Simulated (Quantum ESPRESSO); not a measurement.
# AsP under changes of volume

One of the cells (19.561 Å³/atom); the others are scaled copies at fixed shape and fractional positions:

```
CELL_PARAMETERS angstrom
1.84263 1.06384 3.32627
-1.84263 1.06384 3.32627
0.00000 -2.12769 3.32627
ATOMIC_POSITIONS crystal
As 0.77252 0.77252 0.77252
P 0.22748 0.22748 0.22748
```

The cell comes from a database or a generator and needn't be the stable form of this composition.

| Quantity | Value |
| --- | --- |
| Program | Quantum ESPRESSO 7.5 |
| Functional | PBE |
| Potentials or basis | SSSP 1.3 efficiency PBE |
| Cutoff | 748 eV |
| Density cutoff | 5987 eV |
| k mesh | 9 × 9 × 9 |
| Occupations | fermi-dirac, width 0.05 eV |
| Spin | no spin polarisation |

| volume (Å³/atom) | energy over the lowest point (meV/atom) | pressure (GPa) | largest force (eV/Å) |
| --- | --- | --- | --- |
| 18.388 | ? | ? | ? |
| 18.779 | 7.07 | 3.2 | 0.261 |
| 19.170 | 1.43 | 1.4 | 0.124 |
| 19.561 | 0.00 | -0.2 | 0.002 |
| 19.952 | 2.34 | -1.7 | 0.119 |
| 20.344 | 8.10 | -3.0 | 0.228 |
| 20.735 | 16.96 | -4.2 | 0.330 |

What does the run at 18.388 Å³/atom give?

Energy over the lowest point 17.40 meV/atom; pressure 5.3 GPa; largest force 0.409 eV/Å.

Worked out: A Birch-Murnaghan fit of order 3 (a polynomial in V^(-2/3)) to the other rows has its minimum at 19.51 Å³/atom with B0 = V·E''(V) = 78 GPa and B' = 4.1 at fixed shape and positions, which overstates the stiffness. It gives 17.34 meV/atom at 18.388 Å³/atom, against the run's 17.40, and -dE/dV = 5.2 GPa, against 5.3.

Energies are extrapolated to zero smearing.

Time and hardware: 7 timed runs behind this (PBE single point; inputs of 2 atoms) needed 29 to 31 s of wall time each (median 30 s), on one thread of Arm Neoverse V1. Launch command: `OMP_NUM_THREADS=1 pw.x -in pw.in > pw.out`. The hosts were shared, so the times are rough.
